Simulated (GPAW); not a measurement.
Runs of GPAW 26.7.0 on Zr. It takes space group P6_3/mmc (No. 194, hexagonal). Conventional cell: a = 3.232 Å, b = 3.232 Å, c = 5.147 Å, α = 90.00°, β = 90.00°, γ = 120.00°. Zr (site symmetry -6m2) is surrounded by 12 Zr at 3.18 to 3.23 Å. 

```tsv
task	level	potentials or basis	spin	cell	k mesh	band path	band points	eigensolver	optimizer	fmax	gap on the mesh (eV)	pressure (GPa)
band structure	revPBE	the program's PAW data sets (release 1.2.1) made for this functional, pw	off	as given	9 × 9 × 5	GMKGALHA,LM,KH	100	-	-	-	-	(a)
band structure	BLYP	PAW data sets generated in the run's folder for this functional, pw	off	as given	9 × 9 × 5	GMKGALHA,LM,KH	80	davidson	-	-	-	3.2
relaxation of cell and atoms	r2SCAN+D4	GPAW PAW data sets (gpaw-data 1.2.1), pw	off	relaxed to -2 GPa	7 × 7 × 4	-	-	-	LBFGS	0.02 eV/Å	none	-2.0
band structure	mBEEF	GPAW PAW data sets (gpaw-data 1.2.1), pw	SOC, no magnetisation	as given	7 × 7 × 4	GMKGALHA,LM,KH	60	-	-	-	-	-0.5
band structure	PBE	GPAW PAW data sets (gpaw-data 1.2.1), pw	SOC, no magnetisation	as given	7 × 7 × 4	GMKGALHA,LM,KH	100	-	-	-	-	0.2
relaxation of cell and atoms	PBE	GPAW PAW data sets (gpaw-data 1.2.1), pw	off	relaxed	7 × 7 × 4	-	-	-	LBFGS	0.05 eV/Å	none	0.2
relaxation of cell and atoms	PBE+D4	GPAW PAW data sets (gpaw-data 1.2.1), pw	off	relaxed	9 × 9 × 5	-	-	-	BFGS	0.02 eV/Å	none	0.0
```

Alike in all rows: cutoff (eV) 600; smearing fermi-dirac 0.05 eV.

Q: Fill in the values left out.

A: (a) 1.8.

Caveats: the real-space grid changes only in steps as the cell moves (some runs); the PAW data sets were made with another functional, which shifts forces and pressure a little (some runs); pairwise dispersion overbinds metals, which lowers pressure and volume (some runs); spin-orbit coupling was added after a scalar SCF, so levels and gaps hold it while energy, forces, pressure and moments don't (some runs); this program's spin-orbit splittings come out too wide for heavy elements (some runs); the relaxation stopped at its first step, so nothing moved (some runs).

A k mesh can miss the band edges, and rows without SOC leave out spin-orbit coupling on Zr.

A gap of «none» marks a metal or a gap under the smearing width.

Wall time of the runs with 2 atoms in the input: PBE cell relaxation, 15 s; PBE band structure, 47 s; BLYP band structure, 73 s; revPBE band structure, 73 s; mBEEF band structure, 1.8 min; PBE+D4 cell relaxation, 2 min; r2SCAN+D4 cell relaxation, 2.3 min. They ran on one thread of Arm Neoverse V1 or Arm Neoverse V2. Each time covers all that its run computed. The hosts were shared, so the times are rough.
